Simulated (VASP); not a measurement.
# CoH (Fm-3m) in VASP: single point with PBE

Aim: the single point of CoH with PBE.

Program: VASP 6.6.1. These are calculated values, not measurements. Logs are shortened: lines on timing, memory, paths and dates and some standing lists are left out, and cuts for length are marked.

## 1. The structure

It takes space group Fm-3m (No. 225, cubic). Conventional cell: a = 3.702 Å, b = 3.702 Å, c = 3.702 Å, α = 90.00°, β = 90.00°, γ = 90.00°. Around Co (site symmetry m-3m) lie 6 H at 1.85 Å. H (site symmetry m-3m) has 6 Co at 1.85 Å as nearest neighbours.

The cell comes from a database or a generator and needn't be the stable form of this composition.

## 2. Single point, PBE, collinear spin, typed start

Input file INCAR:

```
PREC = Accurate ; ENCUT = 520
EDIFF = 1E-7 ; ISMEAR = 0
SIGMA = 0.1 ; LREAL = False
LASPH = True ; NELM = 150
ALGO = Normal ; ISIF = 2
LWAVE = False ; LCHARG = True
ISPIN = 2 ; MAGMOM = 1.3 0
LORBIT = 11 ; LMAXMIX = 4
GGA = PE ; LELF = True
LVHAR = True ; NBANDS = 16
```

Input file KPOINTS:

```
regular mesh
0
Gamma
  26 26 26
```

Input file POSCAR:

```
CoH
1.0
    0.0000000000      1.8509361274      1.8509361274
    1.8509361274      0.0000000000      1.8509361274
    1.8509361274      1.8509361274      0.0000000000
Co H
1 1
Direct
    0.0000000000      0.0000000000      0.0000000000
    0.5000000000      0.5000000000      0.5000000000
```

Potentials or basis: VASP PAW PBE potentials, release 64 (Co, H).

Run with:

```
$ cat potpaw_PBE.64/Co/POTCAR potpaw_PBE.64/H/POTCAR > POTCAR
$ mpirun -np 1 vasp_std > vasp.out
```

OUTCAR:

```text
PREC = Accurate
   ENCUT = 520
   EDIFF = 1E-7
   ISMEAR = 0
   LREAL = False
   LASPH = True
   NELM = 150
   ISIF = 2
   ISPIN = 2
   LORBIT = 11
   GGA = PE

 ion  position               nearest neighbor table
   1  0.000  0.000  0.000-   2 1.85   2 1.85   2 1.85   2 1.85   2 1.85   2 1.85
   2  0.500  0.500  0.500-   1 1.85   1 1.85   1 1.85   1 1.85   1 1.85   1 1.85

  LATTYP: Found a face centered cubic cell.
 ALAT       =     3.7018722548

  Lattice vectors:

 A1 = (   0.0000000000,   1.8509361274,   1.8509361274)
 A2 = (   1.8509361274,   0.0000000000,   1.8509361274)
 A3 = (   1.8509361274,   1.8509361274,   0.0000000000)

Analysis of symmetry for initial positions (statically):
=====================================================================
 Subroutine PRICEL returns:
 Original cell was already a primitive cell.

 Routine SETGRP: Setting up the symmetry group for a
 face centered cubic supercell.

 Subroutine GETGRP returns: Found 48 space group operations
 (whereof 48 operations were pure point group operations)
 out of a pool of 48 trial point group operations.

The static configuration has the point symmetry O_h .

Analysis of symmetry for dynamics (positions and initial velocities):
=====================================================================
 Subroutine PRICEL returns:
 Original cell was already a primitive cell.

 Routine SETGRP: Setting up the symmetry group for a
 face centered cubic supercell.

 Subroutine GETGRP returns: Found 48 space group operations
 (whereof 48 operations were pure point group operations)
 out of a pool of 48 trial point group operations.

The dynamic configuration has the point symmetry O_h .

Analysis of structural, dynamic, and magnetic symmetry:
=====================================================================
 Subroutine PRICEL returns:
 Original cell was already a primitive cell.

 Routine SETGRP: Setting up the symmetry group for a
 face centered cubic supercell.

 Subroutine GETGRP returns: Found 48 space group operations
 (whereof 48 operations were pure point group operations)
 out of a pool of 48 trial point group operations.

The overall configuration has the point symmetry O_h .

 Subroutine INISYM returns: Found 48 space group operations
 (whereof 48 operations are pure point group operations),
 and found     1 'primitive' translations

----------------------------------------------------------------------------------------

                                     Primitive cell

[... 111 lines left out ...]
  volume/ion in A,a.u.               =       6.34        42.79
  Fermi-wavevector in a.u.,A,eV,Ry     =   1.512423  2.858066 31.122302  2.287425
  Thomas-Fermi vector in A             =   2.622350
   LORBIT       =     11    0 simple, 1 ext, 2 COOP (PROOUT), +10 PAW based schemes
   GGA     = PE    functional components
   LHFCALC =     F    Hartree Fock is set to
   AEXX    =    0.0000 exact exchange contribution
   IVDW    =     0    specifies the selected vdW correction
   LEPSILON=     F    determine dielectric tensor
   LRPA    =     F    only Hartree local field effects (RPA)
 spin polarized calculation
 Gauss-broadening in eV      SIGMA  =   0.10
  energy-cutoff  :      520.00
  volume of cell :       12.68
 maximum number of plane-waves:       351
   NGX =  9   NGY =  9   NGZ =  9

 number of electron      10.0000000 magnetization       1.3000000

 number of electron       9.9999997 magnetization       1.1856304

 Free energy of the ion-electron system (eV)
  ---------------------------------------------------
  ext. energy  EPLUGINS =         0.00000000
  ---------------------------------------------------
  free energy    TOTEN  =       -10.38030820 eV

  energy without entropy =      -10.37400992  energy(sigma->0) =      -10.37715906

 E-fermi :  10.1074     XC(G=0): -13.3238

 val. band max:       10.1014644158   @ k =  -0.1923   0.1154   0.0385
 cond. band min:      10.1092069546   @ k =   0.5000   0.2692   0.0385
 fundamental gap:      0.0077425388
 Fermi energy:        10.1073558016

 spin component 1

 k-point     1 :       0.0000    0.0000    0.0000
  band No.  band energies     occupation
      1      -2.2817      1.00000
      2       7.4534      1.00000
      3       7.4534      1.00000
      4       7.4534      1.00000
      5       8.5226      1.00000
      6       8.5226      1.00000
[... 435 lines left out ...]
      5       8.9271      1.00000
      6       9.0288      1.00000
[... 8 lines left out ...]
     15      46.0681      0.00000
     16      46.9887      0.00000

 [... further k-points ...]

 spin component 2

 k-point     1 :       0.0000    0.0000    0.0000
  band No.  band energies     occupation
      1      -2.3095      1.00000
      2       8.7581      1.00000
      3       8.7581      1.00000
      4       8.7581      1.00000
      5       9.6300      1.00000
      6       9.6300      1.00000
[... 435 lines left out ...]
      5      10.2555      0.01810
      6      10.3673      0.00012
[... 8 lines left out ...]
     15      46.4441      0.00000
     16      47.1834      0.00000

 [... further k-points ...]
[... 5 lines left out ...]
  --------------------------------------------------------------------------------------
  -------------------------------------------------------------------------------------
  Total       -0.0273917     -0.0273917     -0.0273917      0.0000000      0.0000000     -0.0000000
  in kB       -3.4603967     -3.4603967     -3.4603967      0.0000000      0.0000000     -0.0000000
  external PRESSURE =      -3.4603967 kB  Pullay stress =       0.0000000 kB

 VOLUME and BASIS-vectors are now :
 -----------------------------------------------------------------------------
  energy-cutoff  :      520.00
  volume of cell :       12.68
      direct lattice vectors                 reciprocal lattice vectors
     0.000000000  1.850936127  1.850936127    -0.270133579  0.270133579  0.270133579
     1.850936127  0.000000000  1.850936127     0.270133579 -0.270133579  0.270133579
     1.850936127  1.850936127  0.000000000     0.270133579  0.270133579 -0.270133579

 POSITION                                       TOTAL-FORCE (eV/Angst)
 -----------------------------------------------------------------------------------
      0.00000      0.00000      0.00000         0.000000      0.000000      0.000000
      1.85094      1.85094      1.85094        -0.000000     -0.000000     -0.000000
 -----------------------------------------------------------------------------------
    total drift:                                0.000000     -0.000000     -0.000000

  FREE ENERGIE OF THE ION-ELECTRON SYSTEM (eV)
  ---------------------------------------------------
  free  energy   TOTEN  =       -10.3803082047 eV

  energy  without entropy=      -10.3740099176  energy(sigma->0) =      -10.37715906

 total charge

# of ion       s       p       d       tot
------------------------------------------
    1        0.394   0.529   7.423   8.347
    2        0.506   0.040   0.000   0.546
--------------------------------------------------
tot          0.900   0.569   7.423   8.893

 magnetization (x)

# of ion       s       p       d       tot
------------------------------------------
    1       -0.008  -0.021   1.250   1.221
    2       -0.006  -0.003   0.000  -0.009
--------------------------------------------------
tot         -0.014  -0.024   1.250   1.211
```

OSZICAR:

```text
N       E                     dE             d eps       ncg     rms          rms(c)
DAV:   1     0.288417857065E+02    0.28842E+02   -0.40884E+03 34240   0.721E+02
DAV:   2    -0.102109684041E+02   -0.39053E+02   -0.35853E+02 38064   0.148E+02
DAV:   3    -0.115959224065E+02   -0.13850E+01   -0.13743E+01 41024   0.281E+01
DAV:   4    -0.116058537934E+02   -0.99314E-02   -0.99294E-02 40872   0.221E+00
DAV:   5    -0.116060282208E+02   -0.17443E-03   -0.17442E-03 41968   0.270E-01    0.118E+01
DAV:   6    -0.107266512892E+02    0.87938E+00   -0.14152E+01 46704   0.390E+01    0.550E+00
DAV:   7    -0.104022771504E+02    0.32437E+00   -0.21431E+00 42504   0.149E+01    0.284E+00
DAV:   8    -0.103845777185E+02    0.17699E-01   -0.31773E-02 44768   0.996E-01    0.154E+00
DAV:   9    -0.103805267599E+02    0.40510E-02   -0.58761E-03 48848   0.396E-01    0.336E-01
DAV:  10    -0.103803336883E+02    0.19307E-03   -0.40548E-04 51904   0.117E-01    0.130E-01
DAV:  11    -0.103803001260E+02    0.33562E-04   -0.26129E-04 47512   0.131E-01    0.386E-02
DAV:  12    -0.103803065313E+02   -0.64054E-05   -0.16458E-05 42464   0.438E-02    0.121E-02
DAV:  13    -0.103803082276E+02   -0.16963E-05   -0.17554E-06 46744   0.795E-03    0.563E-03
DAV:  14    -0.103803082047E+02    0.22946E-07   -0.53435E-08 33376   0.181E-03
   1 F= -.10380308E+02 E0= -.10377159E+02  d E =-.629829E-02  mag=     1.1855
```

stdout:

```text
POSCAR found type information on POSCAR CoH
 POSCAR found :  2 types and       2 ions
 scaLAPACK will be used
 LDA part: xc-table for (Slater+PW92), standard interpolation
 POSCAR, INCAR and KPOINTS ok, starting setup
 FFT: planning ... GRIDC
 FFT: planning ... GRID_SOFT
 FFT: planning ... GRID
 WAVECAR not read
 entering main loop
```

Wall time 2.8 min (1 thread of Intel Xeon Platinum 8259CL at 2.50GHz (Skylake/Cascade Lake), shared host); peak memory 0.27 GiB.

Results:

* Free energy: -10.3803 eV
* Pressure: -0.3 GPa
* Band gap on the k mesh: none (metal or under the smearing width)
* Net moment: 1.19 μB per cell
* Site moments: Co +1.22; H -0.01 μB
* Valence electrons inside the program's atomic spheres: Co 8.35; H 0.55
